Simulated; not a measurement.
Runs of the program on YNi2P2. The structure is tetragonal, space group I4/mmm (No. 139). The conventional cell has a = 3.859 Å, b = 3.859 Å, c = 9.332 Å, α = 90.00°, β = 90.00°, γ = 90.00°. Y (site symmetry 4/mmm) has 8 P at 2.97 Å and 8 Ni at 3.03 Å as nearest neighbours. Ni (site symmetry -4m2) is surrounded by 4 P at 2.25 Å. Around P (site symmetry 4mm) lie 4 Ni at 2.25 Å and 1 P at 2.33 Å.

```tsv
task	level	spin	U	smearing	hubbard projectors	double counting	gap on the mesh (eV)	pressure (GPa)	moment (μB)	largest force (eV/Å)
electron localisation function	RPBE+D3(BJ)+U	collinear, ferrimagnetic start	Ni d U = 7 eV, Y d U = 4.5 eV	fermi-dirac 0.1 eV	ortho-atomic (the default)	fll (the default)	none	-20.4	0.00	0.89
single point	PBE	collinear, ferromagnetic start	-	gaussian 0.1 eV	-	-	none	3.3	0.00	(c)
atomic charges	revPBE+U	collinear, random start	Ni d U = 5 eV, Y d U = 5.3 eV	gaussian 0.05 eV	ortho-atomic (the default)	fll (the default)	none	12.5	0.00	(a)
single point	RPBE	collinear, ferromagnetic start	-	gaussian 0.02 eV	-	-	none	(b)	0.00	0.41
```

Alike in all rows: potentials or basis built-in PAW; cell as given; k mesh 10 × 10 × 10; cutoff (eV) 420.

Estimate the missing entries.

(a) 0.61; (b) 6.7; (c) 0.29.

Caveats: the cell's inner coordinates are idealised or old, which leaves forces on the atoms; the starting moments weren't kept; the PAW data sets come from PBE, with cores solved anew for the run's functional, which leaves a small shift of forces and pressure (some runs); the magnetic or orbital state may not be the lowest (some runs); the U is typed as a test and isn't derived for this compound (some runs); pairwise dispersion overbinds metals, which lowers pressure and volume (some runs).

A k mesh can miss the band edges, and the runs leave out spin-orbit coupling on Y.

A gap of «none» marks a metal or a gap under the smearing width.

Time and hardware: 4 timed runs behind this (inputs of 5 atoms) took 20 s to 4 min of wall time each, on 2 threads of Arm Neoverse V2. Among them: RPBE single point, 20 s; PBE single point, 25 s. Launch command: `dft run input.yaml --threads 2 --pin off --max-ram 5632MiB --backend cpu --events-out ev --progress --plain --runs-dir out`. Each time covers all that its run computed. The hosts were shared with other jobs. The program was a development build.
